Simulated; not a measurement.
Method: DFT PBE, scalar-relativistic, plane waves, PAW. All cells share a 420 eV cutoff and Γ-centred k meshes spaced at most about 0.3 Å⁻¹ (about 0.25 or finer for metals, 2π included). No spin polarisation.

These are static total energies at zero pressure.

Question: Order these relaxed structures of CdS by energy, lowest first, with the energy over the lowest of them.
A.

```cif
data_structure
_symmetry_space_group_name_H-M 'Pm-3m'
_symmetry_Int_Tables_number 221
_cell_length_a 5.2751
_cell_length_b 5.2751
_cell_length_c 5.2751
_cell_angle_alpha 90.000
_cell_angle_beta 90.000
_cell_angle_gamma 90.000
_cell_volume 146.79
loop_
_atom_site_label
_atom_site_type_symbol
_atom_site_symmetry_multiplicity
_atom_site_Wyckoff_symbol
_atom_site_fract_x
_atom_site_fract_y
_atom_site_fract_z
_atom_site_occupancy
Cd1 Cd 3 d 0.00000 0.50000 0.00000 1
S1 S 3 c 0.50000 0.00000 0.50000 1
```

B.

```cif
data_structure
_symmetry_space_group_name_H-M 'P4_2/mnm'
_symmetry_Int_Tables_number 136
_cell_length_a 7.2080
_cell_length_b 7.2080
_cell_length_c 4.2120
_cell_angle_alpha 90.000
_cell_angle_beta 90.000
_cell_angle_gamma 90.000
_cell_volume 218.84
loop_
_atom_site_label
_atom_site_type_symbol
_atom_site_symmetry_multiplicity
_atom_site_Wyckoff_symbol
_atom_site_fract_x
_atom_site_fract_y
_atom_site_fract_z
_atom_site_occupancy
Cd1 Cd 4 f 0.67868 0.67868 0.00000 1
S1 S 4 g 0.81750 0.81750 0.50000 1
```

C.

```cif
data_structure
_symmetry_space_group_name_H-M 'I4mm'
_symmetry_Int_Tables_number 107
_cell_length_a 3.7178
_cell_length_b 3.7178
_cell_length_c 6.5013
_cell_angle_alpha 90.000
_cell_angle_beta 90.000
_cell_angle_gamma 90.000
_cell_volume 89.86
loop_
_atom_site_label
_atom_site_type_symbol
_atom_site_symmetry_multiplicity
_atom_site_Wyckoff_symbol
_atom_site_fract_x
_atom_site_fract_y
_atom_site_fract_z
_atom_site_occupancy
Cd1 Cd 2 a 0.50000 0.50000 0.17722 1
S1 S 2 a 0.00000 0.00000 0.07225 1
```

D.

```cif
data_structure
_symmetry_space_group_name_H-M 'I-43m'
_symmetry_Int_Tables_number 217
_cell_length_a 8.0847
_cell_length_b 8.0847
_cell_length_c 8.0847
_cell_angle_alpha 90.000
_cell_angle_beta 90.000
_cell_angle_gamma 90.000
_cell_volume 528.44
loop_
_atom_site_label
_atom_site_type_symbol
_atom_site_symmetry_multiplicity
_atom_site_Wyckoff_symbol
_atom_site_fract_x
_atom_site_fract_y
_atom_site_fract_z
_atom_site_occupancy
Cd1 Cd 8 c 0.16073 0.16073 0.16073 1
S1 S 8 c 0.33692 0.33692 0.33692 1
```

Answer: B (0 meV/atom), D (85 meV/atom), C (102 meV/atom), A (635 meV/atom). Forms: B P4_2/mnm; D I-43m; C I4mm; A Pm-3m. Counting S atoms around Cd (those within 1.25 times the shortest such distance or 1.15 times the sum of covalent radii): B has Cd 4; D has Cd 4; C has Cd 5; A has Cd 4. Origin: A, B and D, invented; C, invented, then shaken at random and relaxed again. Shaken at random and relaxed again, A falls into C, 0.53 eV/atom lower, so it is a saddle point or a shallow minimum. Shaken at random and relaxed again, B came back. Shaken at random and relaxed again, D came back. The lowest form computed isn't among them: it has the wurtzite type, space group P6_3mc (No. 186), 26.0 Å³/atom, is reached from a cell as deposited in COD and lies 29 meV/atom below the best shown.

For metals, differences of a few meV/atom aren't resolved. Cells without such a test can be saddle points. Some candidate types were left out of the draw beforehand, so a known form may be missing.
